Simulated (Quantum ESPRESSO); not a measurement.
CrB2:

```xyz
3
Lattice="2.9700 0.0000 0.0000 -1.4850 2.5721 0.0000 0.0000 0.0000 3.0700" Properties=species:S:1:pos:R:3 pbc="T T T"
Cr    0.0000    0.0000    0.0000
B     1.4850    0.8574    1.5350
B     0.0000    1.7147    1.5350
```

Base run:

```yaml
Program: Quantum ESPRESSO 7.5
Functional: PBEsol
Potentials_or_basis: GBRV 1.5 PBEsol
Cutoff: 612 eV
Density_cutoff: 4898 eV
k_mesh: 10 × 10 × 9
Occupations: fermi-dirac, width 0.05 eV
Spin: collinear spin, ferromagnetic start
Starting_moments: "[3.0, 0.0, 0.0] μB"
Hubbard_terms: Cr d U = 3 eV
```

Its results: band gap on the k mesh none (metal or under the smearing width); pressure 6.5 GPa; net moment 2.35 μB per cell; site moments Cr +2.36; B -0.07 μB.

Q: The run is repeated on the same cell with these changes: hubbard terms from Cr d U = 3 eV to Cr d U = 2 eV. What comes out?

A: Band gap on the k mesh none (metal or under the smearing width); pressure 2.0 GPa; net moment 2.18 μB per cell; site moments Cr +2.16; B -0.06 μB.

Caveats: a cell with one magnetic atom can't hold antiferromagnetic order, which such compounds often take; the U is typed as a test and isn't derived for this compound.

Not every run made on this cell is shown here.

Two timed runs behind this (PBEsol+U single point; inputs of 3 atoms) took 23 s of wall time each, on 2 MPI ranks of Arm Neoverse V1. Launch command: `OMP_NUM_THREADS=1 mpirun -n 2 pw.x -nk 2 -in pw.in > pw.out`. The hosts were shared with other jobs.
